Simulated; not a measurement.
## A vibration from a frozen displacement in MgO

The calculation used DFT PBE, scalar-relativistic, plane waves, PAW. Cutoff 420 eV, Γ-centred 12×12×8 k-points, Gaussian smearing of 0.05 eV. No spin polarisation. Energies are free energies at this smearing, counted from the undisturbed cell; pressure is positive in compression.

Reference structure (relaxed at this level; this form isn't the usual structure):

```
Mg O
1.0
     2.93772    0.00000    0.00000
    -1.46886    2.54414    0.00000
     0.00000    0.00000    2.67979
Mg O
1 1
Direct
  0.00000 0.00000 0.00000
  0.33333 0.66667 0.50000
```

Every Mg atom is moved by x along the Cartesian unit vector (-0.680, -0.392, -0.620); the cell and all other atoms stay fixed. The cell's volume is 20.03 Å³; the moved atoms weigh 24.305 u together and the others 15.999 u.

| x (Å) | ΔE (meV/cell) | total force on the moved atoms along the move (eV/Å) | pressure (GPa) |
| --- | --- | --- | --- |
| -0.1000 | 16.42 | 0.3259 | 0.6766 |
| -0.0750 | 9.28 | 0.2451 | 0.3785 |
| -0.0500 | 4.16 | 0.1648 | 0.1633 |
| -0.0250 | 1.05 | 0.0836 | 0.0327 |
| 0.0000 | 0.00 | 0.0000 | -0.0113 |
| 0.0250 | 1.08 | -0.0874 | 0.0336 |
| 0.0500 | 4.41 | -0.1803 | 0.1706 |
| 0.0750 | 10.16 | -0.2807 | 0.4031 |
| 0.0875 | 14.00 | -0.3344 | 0.5564 |
| 0.1000 | 18.53 | -0.3906 | 0.7353 |

Task: What frequency belongs to this motion?

Result: The force constant is k = −dF/dx = 3.419 eV/Å², from the parabola through x = -0.0250, 0 and 0.0250. In every cell the moved atoms swing against the rest, so the mass is μ = m₁m₂/(m₁ + m₂) = 9.648 u, and ν̃ = 521.5 cm⁻¹ × √(|k|/μ) = 310 cm⁻¹. To first order in x, and within 1 %, the force on every atom lies along the move and, within each of the two groups, in proportion to the atom's mass, so this is itself a mode at the zone centre of this cell, taken without macroscopic field (the transverse frequency in a polar insulator).

Task: How far does the harmonic law reach?

Result: At x = -0.100 Å, kx²/2 = 17.10 meV against the computed 16.42 meV (-4.0 %): the well is still close to harmonic there.

Cost: 10 runs of about 0.59 core-minutes in all, on Intel Xeon 6975P-C (Granite Rapids) (shared hosts).